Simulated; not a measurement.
## From FeGe to FeSi

The calculation used an electronic-structure code, DFT PBE, scalar-relativistic, plane waves, PAW. Settings: cutoff 420 eV, Γ-centred meshes spaced at most about 0.3 Å⁻¹, and about 0.25 Å⁻¹ or finer for metals (2π included), Gaussian smearing. Spin is collinear.

Formation energies are uncorrected and refer to the elements' standard structures at the same level.

FeGe in the tungsten carbide type (P-6m2 (No. 187); invented) has a = 2.992 Å, c = 3.486 Å, 13.51 Å³/atom, shortest distance 2.45 Å (Fe–Ge), formation energy 0.01 eV/atom, no gap on its mesh, parallel moments up to 1.7 μB:

```
Ge Fe
1.0
     2.99150    0.00000    0.00000
    -1.49575    2.59072    0.00000
     0.00000    0.00000    3.48614
Ge Fe
1 1
Direct
  0.00000 0.00000 0.00000
  0.66667 0.33333 0.50000
```

Q: The element Si takes the place of Ge, and the cell is relaxed in the same type. What changes?

A: FeSi (invented) has a = 2.736 Å, c = 3.505 Å, 11.36 Å³/atom, shortest distance 2.36 Å (Fe–Si), formation energy -0.33 eV/atom, no gap on its mesh, parallel moments up to 0.8 μB. The volume per atom changes by -15.9 % and the formation energy by -0.34 eV/atom (from unrounded values). The covalent radius goes from 1.20 Å (Ge) to 1.11 Å (Si), a change of -0.09 Å, and the nearest contact of that site goes from 2.45 Å (Ge–Fe) to 2.36 Å (Si–Fe); the electronegativity goes from 2.01 to 1.90. The lowest form of FeGe computed here is another, CoSn type, P6/mmm (Materials Project), 131 meV/atom lower. The form on record in the Crystallography Open Database, in P2_13, lies 32 meV/atom above it. The lowest form of FeSi computed here is another, FeSi (B20) type, P2_13 (COD), 182 meV/atom lower.

```cif
data_structure
_symmetry_space_group_name_H-M 'P 1'
_symmetry_Int_Tables_number 1
_cell_length_a 2.7359
_cell_length_b 2.7359
_cell_length_c 3.5050
_cell_angle_alpha 90.000
_cell_angle_beta 90.000
_cell_angle_gamma 120.000
_cell_volume 22.72
loop_
_atom_site_label
_atom_site_type_symbol
_atom_site_fract_x
_atom_site_fract_y
_atom_site_fract_z
_atom_site_occupancy
Si1 Si 0.00000 0.00000 0.00000 1
Fe1 Fe 0.66667 0.33333 0.50000 1
```

The magnetic state reached may not be the lowest. A cell with a lower form of its own composition isn't stable at this level. Some candidate types were left out of the draw beforehand, so a known form may be missing.
